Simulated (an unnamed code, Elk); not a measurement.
**Deep levels in CdAu**

```yaml
crystal:
  lattice:
    - [4.76450, 0.00000, 0.00000]
    - [0.00000, 3.15400, 0.00000]
    - [0.00000, 0.00000, 4.86440]
  atoms:
    - { symbol: Cd, position: [0.25000, 0.00000, 0.31200] }
    - { symbol: Cd, position: [0.75000, 0.00000, 0.68800] }
    - { symbol: Au, position: [0.25000, 0.50000, 0.81200] }
    - { symbol: Au, position: [0.75000, 0.50000, 0.18800] }
```

Atoms are numbered in the order listed.

The cell comes from COD entry 1510072, which wasn't checked; take it as a given geometry.

Level of theory: DFT, PBE, all-electron APW+lo, Dirac cores, scalar-relativistic bands (Elk 11.2.3 with local patches).

Numerical set-up: a Γ-centred 6×9×6 k mesh, Fermi–Dirac smearing of 0.0272 eV, R·Kmax = 8 on the mean sphere radius, lmax = 10, no spin polarisation; the unnamed code's LAPW agrees with Elk's plain run of this crystal in finding no gap (where the two part, Elk's levels and gaps are left out).

Levels are Kohn–Sham eigenvalues in eV below the Fermi level. Cores are solved by the Dirac equation on point nuclei, without Breit or QED terms; the bands are scalar-relativistic. These are initial-state values: measured binding energies are usually larger (except deep s levels of the heaviest atoms), while splittings and shifts carry over better.

Cd1 (sphere radius 2.43 bohr, 46.31 e inside): 1s 26507.2, 2s 3931.9, 2p1/2 3660.1, 2p3/2 3467.6, 3s 730.55, 3p1/2 621.65, 3p3/2 587.27, 3d3/2 394.63, 3d5/2 387.64, 4s 102.97

Question: List the core levels of Au3.

Answer: 1s 80656.0, 2s 14218.1, 2p1/2 13632.1, 2p3/2 11796.1, 3s 3354.2, 3p1/2 3091.2, 3p3/2 2686.1, 3d3/2 2250.5, 3d5/2 2163.4, 4s 726.53, 4p1/2 614.42, 4p3/2 517.25, 4d3/2 334.10, 4d5/2 316.01, 5s 105.95.

Question: What are the spin–orbit splittings of the core shells of Au3?

Answer: 2p 1836.0 eV, 3p 405.1 eV, 3d 87.1 eV, 4p 97.2 eV, 4d 18.1 eV.

Wall time with 4 atoms in the input: unnamed code, 1.9 min on one thread of Intel Xeon 6975P-C (Granite Rapids). Time covers all that its run computed. Some hosts were shared with other jobs. The unnamed code was a development build.
